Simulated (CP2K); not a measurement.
Crystal: BaCu2As2.

```
Ba As Cu
1.0
     6.55657    0.00000    0.00000
     3.82346    5.32633    0.00000
    -5.19002   -2.66317    2.99331
Ba As Cu
1 2 2
Direct
  0.00000 0.00000 0.00000
  0.35686 0.35686 0.00000
  0.64314 0.64314 0.00000
  0.75000 0.25000 0.50000
  0.25000 0.75000 0.50000
```

The cell is a database's computed one.

Program: CP2K 2026.2. Alike in all runs: task band structure; no spin polarisation; cell as given; k mesh 9 × 9 × 9.

Q: Order these runs on this cell by their pressure, lowest first.
A. level PBE; potentials or basis POTENTIAL_UZH Ba GTH-PBE-q10, As GTH-PBE-q5, Cu GTH-PBE-q11; TZVP-MOLOPT-PBE-GTH basis; smearing fermi-dirac 0.05 eV; NGRIDS 4; points a segment of the path (NPOINTS) 10; CUTOFF of the grids 450 Ry
B. level r2SCAN; potentials or basis POTENTIAL_UZH Ba GTH-SCAN-q10, As GTH-SCAN-q5, Cu GTH-SCAN-q11; TZVP-MOLOPT-SCAN-GTH basis; smearing fermi-dirac 0.0259 eV; NGRIDS 4; points a segment of the path (NPOINTS) 10; CUTOFF of the grids 675 Ry
C. level LDA; potentials or basis GTH_POTENTIALS Ba GTH-PADE-q10, As GTH-PADE-q5, Cu GTH-PADE-q11; TZVP-MOLOPT-PBE-GTH basis; smearing fermi-dirac 0.0259 eV; NGRIDS 5; points a segment of the path (NPOINTS) 6; CUTOFF of the grids 450 Ry

A: C (-4.6 GPa), B (-0.5 GPa), A (1.9 GPa).

Caveats: the basis of atomic orbitals isn't converged, which shifts pressures, moduli and gaps.

Wall times with 5 atoms in the input: LDA band structure, 5.8 min; PBE band structure, 6 min; r2SCAN band structure, 7.7 min. They ran on 2 threads of Arm Neoverse N1. Launch command: `OMP_NUM_THREADS=2 cp2k.psmp -i bacu2as2_bands.inp -o bacu2as2_bands.out`. Each time covers all that its run computed. The hosts were shared with other jobs.
